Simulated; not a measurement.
## AgBr (Fm-3m): what a change of settings does

```yaml
crystal:
  lattice:
    - [0.00000, 2.89255, 2.89255]
    - [2.89255, 0.00000, 2.89255]
    - [2.89255, 2.89255, 0.00000]
  atoms:
    - { symbol: Ag, position: [0.00000, 0.00000, 0.00000] }
    - { symbol: Br, position: [0.50000, 0.50000, 0.50000] }
```

Unless marked otherwise, the numbers come from r²SCAN, all-electron LAPW, scalar-relativistic. k mesh 6×6×6, strains of ±0.003, fixed occupations, basis error target 1 meV/atom. The cell was relaxed by PAW under this functional.

With these settings the run gives C11 = 66.3, C44 = 7.6 GPa and B_V = 45.4 GPa (clamped ions).

**Question.** The run is repeated in the same cell with kpoints.mp_grid.shift from its default to [0.5, 0.5, 0.5]. What moves, and by how much?

**Answer.** C11: -0.16 %; C44: -0.21 %; B_V: -0.16 %.

Caveats: k mesh lowers the symmetry.

Of two timed runs behind this (inputs of 2 atoms), the shorter needed 73 s of wall time and the longer 1.7 min, on one thread of Intel Xeon 6975P-C (Granite Rapids). For example: r2SCAN elastic-constant run, 73 s. The hosts were shared with other jobs. The program was a development build.
